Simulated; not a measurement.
**CuS (Cmcm): energies of magnetic orders**

Aim: at the geometry relaxed with parallel moments, start CuS (Cmcm) in several magnetic orders and compare their energies.

Program: an electronic-structure code. Level of theory: DFT r²SCAN, scalar-relativistic, plane waves, PAW. These are calculated values, not measurements.

## Step 1: Starting point

Symmetry: Cmcm, No. 63, orthorhombic system. Conventional cell: a = 3.767 Å, b = 6.537 Å, c = 16.350 Å, α = 90.00°, β = 90.00°, γ = 90.00°. Cu (site symmetry m2m) is surrounded by 3 S at 2.17 to 2.18 Å. Around Cu (site symmetry m) lie 4 S at 2.28 to 2.34 Å. S (site symmetry m2m) has 5 Cu at 2.17 to 2.34 Å as nearest neighbours. S (site symmetry m) has 1 S at 2.10 Å and 3 Cu at 2.28 to 2.29 Å as nearest neighbours.

Coordinates:

```cif
data_structure
_symmetry_space_group_name_H-M 'P 1'
_symmetry_Int_Tables_number 1
_cell_length_a 3.7722
_cell_length_b 3.7722
_cell_length_c 16.3499
_cell_angle_alpha 90.000
_cell_angle_beta 90.000
_cell_angle_gamma 120.099
_cell_volume 201.28
loop_
_atom_site_label
_atom_site_type_symbol
_atom_site_fract_x
_atom_site_fract_y
_atom_site_fract_z
_atom_site_occupancy
Cu1 Cu 0.65813 0.34187 0.75000 1
Cu2 Cu 0.34187 0.65813 0.25000 1
Cu3 Cu 0.66568 0.33432 0.10689 1
Cu4 Cu 0.33432 0.66568 0.60689 1
Cu5 Cu 0.33432 0.66568 0.89311 1
Cu6 Cu 0.66568 0.33432 0.39311 1
S1 S 0.67459 0.32541 0.25000 1
S2 S 0.32541 0.67459 0.75000 1
S3 S 0.99905 0.00095 0.06428 1
S4 S 0.00095 0.99905 0.56428 1
S5 S 0.00095 0.99905 0.93572 1
S6 S 0.99905 0.00095 0.43572 1
```

An earlier run at r²SCAN left this cell at 16.774 Å³/atom and 0.00 GPa (8×8×2 mesh).

## Step 2: Ferrimagnetic, in the cell as typed

File input.yaml:

```yaml
crystal:
  lattice:
    - [1.8832915073, -3.2684617704, 0.0]
    - [1.8832915073, 3.2684617704, 0.0]
    - [0.0, 0.0, 16.3498863486]
  atoms:
    - { symbol: Cu, position: [0.6581322977, 0.3418677023, 0.75], spin: 1.0 }
    - { symbol: Cu, position: [0.3418677023, 0.6581322977, 0.25], spin: 1.0 }
    - { symbol: Cu, position: [0.6656787196, 0.3343212804, 0.1068898682], spin: -1.0 }
    - { symbol: Cu, position: [0.3343212804, 0.6656787196, 0.6068898682], spin: -1.0 }
    - { symbol: Cu, position: [0.3343212804, 0.6656787196, 0.8931101318], spin: -1.0 }
    - { symbol: Cu, position: [0.6656787196, 0.3343212804, 0.3931101318], spin: -1.0 }
    - { symbol: S, position: [0.6745867854, 0.3254132146, 0.25] }
    - { symbol: S, position: [0.3254132146, 0.6745867854, 0.75] }
    - { symbol: S, position: [0.999053819, 0.000946181, 0.0642807494] }
    - { symbol: S, position: [0.000946181, 0.999053819, 0.5642807494] }
    - { symbol: S, position: [0.000946181, 0.999053819, 0.9357192506] }
    - { symbol: S, position: [0.999053819, 0.000946181, 0.4357192506] }
basis:
  ecutwfc: 500
  ecutrho_ratio: 4
kpoints:
  mp_grid: { grid: [8, 8, 2] }
hamiltonian:
  xc: r2scan
scf:
  occupations: { method: gaussian, width: 0.05 }
  lower_state_search: "off"
output:
  forces: true
  stress: true
  eigenvalues: true
  populations: true
magnetization:
  spin_polarized: true
```

On the command line:

```console
dft run input.yaml --threads 4 --pin off --max-ram 10240MiB --backend cpu --events-out ev --progress --plain --runs-dir out
```

The log of the run (excerpt; [...] marks lines left out):

```text
Warning: RAYON_NUM_THREADS=4 ignored (pool sized by the plan → 4); use --threads N
[...]
Pseudopotentials: kind: paw
Pseudopotential: Cu, paw, valence charge 19, recommended cutoff 500 eV (meta_gga), Cu.paw
Pseudopotential: S, paw, valence charge 6, recommended cutoff 500 eV (meta_gga), S.paw
Functional definition: r2SCAN
[...]
Crystal: 12 atoms, lattice volume = 201.282 Å³
Basis set: ecut = 500 eV, 5075 PW (Γ), exchange–correlation on 120×120×480 points (64 copies of the dense FFT grid, shifted against one another)
Bands: 94, of which v1, the nominal top of the filled ones, is band 75 counted from 1 (74 counted from 0)
Symmetry: 8 space group operations
Space group: Cmcm (ITA 63), of the structure as read, at distance tolerance 5.9e-5 Å
Magnetic group: BNS 63.457 (UNI 555), of the structure as read, at distance tolerance 5.9e-5 Å
k-points: 42 of 128
[...]
Starting moments: Σ|m| = 6 μB on 6 of 12 sites
[...]
SCF iter   1: F=-45204.691515 eV  HF=-45228.379091 eV  |F-HF|=2.37e1  |Δ(HF+E_count)|=         —  Δρ=9.57e-2 (↑6.93e-2 ↓9.57e-2)  dr2=2.84e1  dr2_τ=1.16e-1  dr2_m=4.64e0  M=-0.747 μB ∫|m|=2.449 μB  β_m=0.30  ethr=3.10e-3  ⟨swp⟩=5.2  Hψ=29013  notcnv=0  defer=389
[...]
spin=Collinear: Kerker preconditioning applied to the charge; magnetization (m = ρ↑ − ρ↓) channel mixes plain (no charge-response kernel on spin).
[...]
spin-set hold released at iteration 6 (site moments contracting): the magnetisation degrees of freedom join the quasi-Newton model from the next iteration; the mixer history was flushed
[...]
WARN: the starting moments were not kept: the SCF closed with an absolute magnetisation of 1.3e-5 μB, where they sum to 6 μB in size (6 sites). That is at most 0.1 of that sum. Measured as dr2_m measures the in/out step, that magnetisation stands 3.8e-11 eV from none, at or under the [...]
SCF converged after 23 iterations
Magnetization: 0.0000 μB (75.0000 up, 75.0000 down)
Absolute magnetization: 0.0000 μB (∫|ρ↑−ρ↓|, with the PAW one-centre terms)
Spin contamination: 0.0000 ħ² per cell (⟨S²⟩ above its minimum at these occupations)
[...]
Free energy (F): -45225.751900 eV
[...]
E sigma→0 (E₀):  -45225.749972 eV
Entropy (-TS):   -0.003855 eV (-0.321 meV/atom)
Fermi energy:    9.280179 eV
[...]
--- Forces (eV/Å), atoms counted from 1 ---
  atom   1  Cu     0.00000000     0.00117636     0.00000000
  atom   2  Cu     0.00000000    -0.00117636     0.00000000
  atom   3  Cu     0.00000000     0.00071586     0.00147054
  atom   4  Cu     0.00000000    -0.00071586     0.00147054
  atom   5  Cu     0.00000000    -0.00071586    -0.00147054
  atom   6  Cu     0.00000000     0.00071586    -0.00147054
  atom   7  S      0.00000000    -0.00102504     0.00000000
  atom   8  S      0.00000000     0.00102504     0.00000000
[...]
--- Stress (GPa, compression-positive) ---
        0.007755       0.000000       0.000000
        0.000000       0.008234       0.000000
        0.000000       0.000000      -0.014607
  P = ⅓ Tr σ = 0.0005 GPa (0.005 kbar)
--- Band table (eV; the first three rows and the last of 84) ---
[...]
--- Löwdin populations: 12 sites ---
  site symbol       q [e]    m [muB]
     0     Cu     18.3660    -0.0000
     1     Cu     18.3660    -0.0000
     2     Cu     18.3378     0.0000
     3     Cu     18.3378     0.0000
     4     Cu     18.3378     0.0000
     5     Cu     18.3378     0.0000
     6      S      6.7509     0.0000
     7      S      6.7509     0.0000
     8      S      6.3107     0.0000
     9      S      6.3107     0.0000
    10      S      6.3107     0.0000
    11      S      6.3107     0.0000
  spilling = 0.007814 (of n_electrons = 150.000000)
```

It took 55 s on 4 threads of Intel Xeon 6975P-C (Granite Rapids), shared host; peak memory 2.2 GiB.

In short: volume 16.774 Å³/atom, pressure 0.00 GPa, metallic, no moment left.

In this order, neighbours among magnetic atoms: 0 of 4 parallel, 8 of 8 parallel (shell by shell, nearest first).

## Step 3: Antiferromagnetic, in the cell as typed

Edit input.yaml of step 2 so:

```diff
@@ -7,7 +7,7 @@
     - { symbol: Cu, position: [0.6581322977, 0.3418677023, 0.75], spin: 1.0 }
-    - { symbol: Cu, position: [0.3418677023, 0.6581322977, 0.25], spin: 1.0 }
-    - { symbol: Cu, position: [0.6656787196, 0.3343212804, 0.1068898682], spin: -1.0 }
+    - { symbol: Cu, position: [0.3418677023, 0.6581322977, 0.25], spin: -1.0 }
+    - { symbol: Cu, position: [0.6656787196, 0.3343212804, 0.1068898682], spin: 1.0 }
     - { symbol: Cu, position: [0.3343212804, 0.6656787196, 0.6068898682], spin: -1.0 }
     - { symbol: Cu, position: [0.3343212804, 0.6656787196, 0.8931101318], spin: -1.0 }
-    - { symbol: Cu, position: [0.6656787196, 0.3343212804, 0.3931101318], spin: -1.0 }
+    - { symbol: Cu, position: [0.6656787196, 0.3343212804, 0.3931101318], spin: 1.0 }
     - { symbol: S, position: [0.6745867854, 0.3254132146, 0.25] }
```

On the command line:

```console
dft run input.yaml --threads 4 --pin off --max-ram 10240MiB --backend cpu --events-out ev --progress --plain --runs-dir out
```

The log of the run (excerpt; [...] marks lines left out):

```text
Warning: RAYON_NUM_THREADS=4 ignored (pool sized by the plan → 4); use --threads N
[...]
[... 4 set-up lines as earlier in the session ...]
[...]
Crystal: 12 atoms, lattice volume = 201.282 Å³
Basis set: ecut = 500 eV, 5075 PW (Γ), exchange–correlation on 120×120×480 points (64 copies of the dense FFT grid, shifted against one another)
Bands: 94, of which v1, the nominal top of the filled ones, is band 75 counted from 1 (74 counted from 0)
Symmetry: 4 space group operations
Space group: Amm2 (ITA 38), of the structure as read, at distance tolerance 5.9e-5 Å
Magnetic group: BNS 63.460 (UNI 558), of the structure as read, at distance tolerance 5.9e-5 Å
k-points: 42 of 128 (time reversal used)
[...]
Starting moments: Σ|m| = 6 μB on 6 of 12 sites
Starting magnetic order: antiferromagnet; an inversion exchanges its spin sublattices: spin-degenerate at every k-point
[...]
WARN: the starting moments were not kept: the SCF closed with an absolute magnetisation of 2.3e-5 μB, where they sum to 6 μB in size (6 sites). That is at most 0.1 of that sum. Measured as dr2_m measures the in/out step, that magnetisation stands 2.4e-11 eV from none, at or under the [...]
  atom   2  Cu     0.00000000    -0.00117624     0.00000000
  atom   3  Cu    -0.00000000     0.00071578     0.00147094
  atom   4  Cu    -0.00000000    -0.00071579     0.00147092
  atom   5  Cu    -0.00000000    -0.00071579    -0.00147092
  atom   6  Cu    -0.00000000     0.00071578    -0.00147094
  atom   7  S      0.00000000    -0.00102499     0.00000000
  atom   8  S      0.00000000     0.00102499     0.00000000
[...]
--- Stress (GPa, compression-positive) ---
        0.007783       0.000000       0.000000
        0.000000       0.008262       0.000000
        0.000000       0.000000      -0.014591
  P = ⅓ Tr σ = 0.0005 GPa (0.005 kbar)
--- Band table (eV; the first three rows and the last of 84) ---
[...]
--- Löwdin populations: 12 sites ---
  site symbol       q [e]    m [muB]
     0     Cu     18.3660    -0.0000
     1     Cu     18.3660     0.0000
     2     Cu     18.3378    -0.0000
     3     Cu     18.3378     0.0000
     4     Cu     18.3378     0.0000
     5     Cu     18.3378    -0.0000
     6      S      6.7509    -0.0000
     7      S      6.7509     0.0000
     8      S      6.3107     0.0000
     9      S      6.3107    -0.0000
    10      S      6.3107    -0.0000
    11      S      6.3107     0.0000
  spilling = 0.007814 (of n_electrons = 150.000000)
```

Run time: 94 s. Hardware: 4 threads of Intel Xeon 6975P-C (Granite Rapids), shared host; peak memory 2 GiB.

Result: volume 16.774 Å³/atom, pressure 0.00 GPa, no gap, no moment left.

In this order, neighbours among magnetic atoms: 0 of 4 parallel, 6 of 8 parallel (shell by shell, nearest first).

## Step 4: Antiferromagnetic, in the cell as typed

Edit input.yaml of step 3 so:

```diff
@@ -8,6 +8,6 @@
     - { symbol: Cu, position: [0.3418677023, 0.6581322977, 0.25], spin: -1.0 }
-    - { symbol: Cu, position: [0.6656787196, 0.3343212804, 0.1068898682], spin: 1.0 }
-    - { symbol: Cu, position: [0.3343212804, 0.6656787196, 0.6068898682], spin: -1.0 }
-    - { symbol: Cu, position: [0.3343212804, 0.6656787196, 0.8931101318], spin: -1.0 }
-    - { symbol: Cu, position: [0.6656787196, 0.3343212804, 0.3931101318], spin: 1.0 }
+    - { symbol: Cu, position: [0.6656787196, 0.3343212804, 0.1068898682], spin: -1.0 }
+    - { symbol: Cu, position: [0.3343212804, 0.6656787196, 0.6068898682], spin: 1.0 }
+    - { symbol: Cu, position: [0.3343212804, 0.6656787196, 0.8931101318], spin: 1.0 }
+    - { symbol: Cu, position: [0.6656787196, 0.3343212804, 0.3931101318], spin: -1.0 }
     - { symbol: S, position: [0.6745867854, 0.3254132146, 0.25] }
```

On the command line:

```console
dft run input.yaml --threads 4 --pin off --max-ram 10240MiB --backend cpu --events-out ev --progress --plain --runs-dir out
```

The log of the run (excerpt; [...] marks lines left out):

```text
Warning: RAYON_NUM_THREADS=4 ignored (pool sized by the plan → 4); use --threads N
[...]
[... 4 set-up lines as earlier in the session ...]
[...]
Crystal: 12 atoms, lattice volume = 201.282 Å³
Basis set: ecut = 500 eV, 5075 PW (Γ), exchange–correlation on 120×120×480 points (64 copies of the dense FFT grid, shifted against one another)
Bands: 94, of which v1, the nominal top of the filled ones, is band 75 counted from 1 (74 counted from 0)
[... 2 set-up lines as earlier in the session ...]
Magnetic group: BNS 63.460 (UNI 558), of the structure as read, at distance tolerance 5.9e-5 Å
k-points: 42 of 128 (time reversal used)
[...]
Starting moments: Σ|m| = 6 μB on 6 of 12 sites
Starting magnetic order: antiferromagnet; an inversion exchanges its spin sublattices: spin-degenerate at every k-point
[...]
WARN: the starting moments were not kept: the SCF closed with an absolute magnetisation of 4.4e-5 μB, where they sum to 6 μB in size (6 sites). That is at most 0.1 of that sum. Measured as dr2_m measures the in/out step, that magnetisation stands 1.0e-10 eV from none, at or under the [...]
  atom   2  Cu     0.00000000    -0.00117659     0.00000000
  atom   3  Cu    -0.00000000     0.00071587     0.00147032
  atom   4  Cu     0.00000000    -0.00071587     0.00147037
  atom   5  Cu     0.00000000    -0.00071587    -0.00147037
  atom   6  Cu    -0.00000000     0.00071587    -0.00147032
  atom   7  S      0.00000000    -0.00102470     0.00000000
  atom   8  S      0.00000000     0.00102471     0.00000000
[...]
--- Stress (GPa, compression-positive) ---
        0.007773       0.000000       0.000000
        0.000000       0.008253       0.000000
        0.000000       0.000000      -0.014589
  P = ⅓ Tr σ = 0.0005 GPa (0.005 kbar)
--- Band table (eV; the first three rows and the last of 84) ---
[...]
--- Löwdin populations: 12 sites ---
  site symbol       q [e]    m [muB]
     0     Cu     18.3660    -0.0000
     1     Cu     18.3660     0.0000
     2     Cu     18.3378     0.0000
     3     Cu     18.3378    -0.0000
     4     Cu     18.3378    -0.0000
     5     Cu     18.3378     0.0000
     6      S      6.7509    -0.0000
     7      S      6.7509     0.0000
     8      S      6.3107    -0.0000
     9      S      6.3107     0.0000
    10      S      6.3107     0.0000
    11      S      6.3107    -0.0000
  spilling = 0.007814 (of n_electrons = 150.000000)
```

Run time: 86 s. Hardware: 4 threads of Intel Xeon 6975P-C (Granite Rapids), shared host; peak memory 2 GiB.

Read off: volume 16.774 Å³/atom, pressure 0.00 GPa, a metal on this mesh, no moment left.

In this order, neighbours among magnetic atoms: 4 of 4 parallel, 6 of 8 parallel (shell by shell, nearest first).

## Step 5: No spin polarisation

File input.yaml:

```yaml
crystal:
  lattice:
    - [1.8832915073, -3.2684617704, 0.0]
    - [1.8832915073, 3.2684617704, 0.0]
    - [0.0, 0.0, 16.3498863486]
  atoms:
    - { symbol: Cu, position: [0.6581322977, 0.3418677023, 0.75] }
    - { symbol: Cu, position: [0.3418677023, 0.6581322977, 0.25] }
    - { symbol: Cu, position: [0.6656787196, 0.3343212804, 0.1068898682] }
    - { symbol: Cu, position: [0.3343212804, 0.6656787196, 0.6068898682] }
    - { symbol: Cu, position: [0.3343212804, 0.6656787196, 0.8931101318] }
    - { symbol: Cu, position: [0.6656787196, 0.3343212804, 0.3931101318] }
    - { symbol: S, position: [0.6745867854, 0.3254132146, 0.25] }
    - { symbol: S, position: [0.3254132146, 0.6745867854, 0.75] }
    - { symbol: S, position: [0.999053819, 0.000946181, 0.0642807494] }
    - { symbol: S, position: [0.000946181, 0.999053819, 0.5642807494] }
    - { symbol: S, position: [0.000946181, 0.999053819, 0.9357192506] }
    - { symbol: S, position: [0.999053819, 0.000946181, 0.4357192506] }
basis:
  ecutwfc: 500
  ecutrho_ratio: 4
kpoints:
  mp_grid: { grid: [8, 8, 2] }
hamiltonian:
  xc: r2scan
scf:
  occupations: { method: gaussian, width: 0.05 }
output:
  forces: true
  stress: true
  eigenvalues: true
```

On the command line:

```console
dft run input.yaml --threads 4 --pin off --max-ram 10240MiB --backend cpu --events-out ev --progress --plain --runs-dir out
```

The log of the run (excerpt; [...] marks lines left out):

```text
Warning: RAYON_NUM_THREADS=4 ignored (pool sized by the plan → 4); use --threads N
[...]
[... 4 set-up lines as earlier in the session ...]
[...]
Crystal: 12 atoms, lattice volume = 201.282 Å³
Basis set: ecut = 500 eV, 5075 PW (Γ), exchange–correlation on 120×120×480 points (64 copies of the dense FFT grid, shifted against one another)
Bands: 90, of which v1, the nominal top of the filled ones, is band 75 counted from 1 (74 counted from 0)
[... 2 set-up lines as earlier in the session ...]
k-points: 42 of 128
[...]
SCF converged after 9 iterations
Free energy (F): -45225.751900 eV
[...]
E sigma→0 (E₀):  -45225.749972 eV
Entropy (-TS):   -0.003856 eV (-0.321 meV/atom)
Fermi energy:    9.280192 eV
[...]
--- Forces (eV/Å), atoms counted from 1 ---
  atom   1  Cu     0.00000000     0.00118317     0.00000000
  atom   2  Cu     0.00000000    -0.00118317     0.00000000
  atom   3  Cu    -0.00000000     0.00071627     0.00150584
  atom   4  Cu    -0.00000000    -0.00071627     0.00150584
  atom   5  Cu    -0.00000000    -0.00071627    -0.00150584
  atom   6  Cu    -0.00000000     0.00071627    -0.00150584
  atom   7  S      0.00000000    -0.00102641     0.00000000
  atom   8  S      0.00000000     0.00102641     0.00000000
[...]
--- Stress (GPa, compression-positive) ---
        0.007525       0.000000       0.000000
        0.000000       0.008002       0.000000
        0.000000       0.000000      -0.014764
  P = ⅓ Tr σ = 0.0003 GPa (0.003 kbar)
--- Band table (eV; the first three rows and the last of 42) ---
[...]
```

It took 13 s on 4 threads of Intel Xeon 6975P-C (Granite Rapids), shared host; peak memory 1.6 GiB.

Read off: volume 16.774 Å³/atom, pressure 0.00 GPa, a metal on this mesh.

## Step 6: The orders side by side

Orders of one name are numbered as they were run above.

```
                                      order  above the lowest (meV/atom)  largest moment (μB)  pressure (GPa)  gap on the mesh (eV)  order kept
                              ferromagnetic                          0.0                 0.00             0.0                  0.00          no
        ferrimagnetic, in the cell as typed                          0.0                 0.00             0.0                  0.00          no
antiferromagnetic, in the cell as typed (1)                          0.0                 0.00             0.0                  0.00          no
antiferromagnetic, in the cell as typed (2)                          0.0                 0.00             0.0                  0.00          no
                       no spin polarisation                          0.0                 0.00             0.0                  0.00         yes
```

The first row is the run of the earlier session that started with parallel moments (-3768.8125 eV/atom).

The work goes on in this order: no spin polarisation, the lowest.

## Step 7: Seeking zero pressure in the chosen order

Edit input.yaml of step 5 so:

```diff
@@ -31 +31,5 @@
   eigenvalues: true
+relax:
+  f_tol: 0.01
+  max_steps: 30
+  cell: { stress_tol: 0.05 }
```

On the command line:

```console
dft run input.yaml --threads 4 --pin off --max-ram 10240MiB --backend cpu --events-out ev --progress --plain --runs-dir out
```

The log of the run (excerpt; [...] marks lines left out):

```text
Warning: RAYON_NUM_THREADS=4 ignored (pool sized by the plan → 4); use --threads N
[...]
[... 4 set-up lines as earlier in the session ...]
[...]
Crystal: 12 atoms, lattice volume = 201.282 Å³
Basis set: ecut = 500 eV, 5075 PW (Γ), exchange–correlation on 120×120×480 points (64 copies of the dense FFT grid, shifted against one another)
Bands: 90, of which v1, the nominal top of the filled ones, is band 75 counted from 1 (74 counted from 0)
[... 2 set-up lines as earlier in the session ...]
k-points: 42 of 128
[...]
  cell:  # Å, volume = 201.2823 Å³
    - [1.8832915073, -3.2684617704, 0.0]
    - [1.8832915073, 3.2684617704, 0.0]
    - [0.0, 0.0, 16.3498863486]
  atoms:
    - { symbol: Cu, position: [0.6581322977, 0.34186770229999996, 0.75] }
    - { symbol: Cu, position: [0.34186770229999996, 0.6581322977, 0.24999999999999997] }
    - { symbol: Cu, position: [0.6656787196, 0.3343212804, 0.1068898682] }
    - { symbol: Cu, position: [0.3343212804, 0.6656787196, 0.6068898682] }
    - { symbol: Cu, position: [0.3343212804, 0.6656787196, 0.8931101318] }
    - { symbol: Cu, position: [0.6656787196, 0.3343212804, 0.3931101318] }
    - { symbol: S, position: [0.6745867854, 0.3254132146, 0.24999999999999997] }
    - { symbol: S, position: [0.3254132146, 0.6745867854, 0.75] }
    - { symbol: S, position: [0.999053819, 0.0009461809999999904, 0.0642807494] }
    - { symbol: S, position: [0.0009461809999999904, 0.999053819, 0.5642807494] }
    - { symbol: S, position: [0.0009461809999999904, 0.999053819, 0.9357192505999999] }
    - { symbol: S, position: [0.999053819, 0.0009461809999999904, 0.4357192506] }
```

It took 27 s on 4 threads of Intel Xeon 6975P-C (Granite Rapids), shared host; peak memory 1.6 GiB.

Step by step:

```csv
step,energy from step 1 (meV/atom),largest force component (eV/Å),pressure (GPa),volume (Å³/atom)
1,0.0,0.003,0.00,16.774
2,0.0,0.003,0.00,16.774
```

Step 1 is the start. Step 2 repeats the geometry before it on a plane-wave basis chosen anew for the final cell, which leaves the energy as it was. The run keeps the 8 symmetry operations that it found, so it can't reach a distortion that breaks them.

Result: volume 16.774 Å³/atom, pressure 0.00 GPa, metallic.

## Step 8: What came out

| quantity | value |
| --- | --- |
| orders tried | 5 |
| lowest | no spin polarisation |
| largest moment there | 0.00 μB |
| volume in the chosen order | 16.77 Å³/atom at 0.00 GPa |

What this shows: Of the orders that kept their pattern, the lowest is: no spin polarisation. Where the order wasn't kept, moments died or turned during the run, so that row belongs to another state than the one started. Only these orders were tried, at zero temperature; the one found in experiment may not be among them. A run loses the moments it was seeded with; other starts can end magnetic.
